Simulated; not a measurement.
Crystal: CSO.

```
S O C
1.0
     3.29399    1.90179    2.02352
    -3.29399    1.90179    2.02352
     0.00000   -3.80357    2.02352
S O C
1 1 1
Direct
  0.54100 0.54100 0.54100
  0.99149 0.99149 0.99149
  0.79770 0.79770 0.79770
```

The cell comes from a database or a generator and needn't be the stable form of this composition.

Program: an electronic-structure code. Alike in all runs: potentials or basis all-electron LAPW, scalar-relativistic; no spin polarisation; cell as given; basis error allowed 0.002 eV/atom.

Question: Order these runs on this cell by their band gap on the k mesh, lowest first.
A. level r2SCAN; k mesh 7 × 7 × 7; cutoff (eV) 787; smearing fermi-dirac 0.05 eV
B. level PBEsol; k mesh 4 × 4 × 4; cutoff (eV) 788; smearing fermi-dirac 0.03 eV
C. level LDA; k mesh 7 × 7 × 7; cutoff (eV) 791; smearing fermi-dirac 0.05 eV

Answer: C (4.78 eV), B (4.95 eV), A (5.37 eV).

Caveats: forces of over 1 eV/Å show positions far from the minimum, so gaps and moduli don't describe the material at rest (some runs).

A k mesh can miss the band edges, odd and even meshes differently.

Timing: 3 timed runs behind this (inputs of 3 atoms) took 39 s to 2 min of wall time each, on 2 threads of AMD EPYC 7571 or Intel Xeon Platinum 8375C (Ice Lake). The hosts were shared, and the program was a development build.
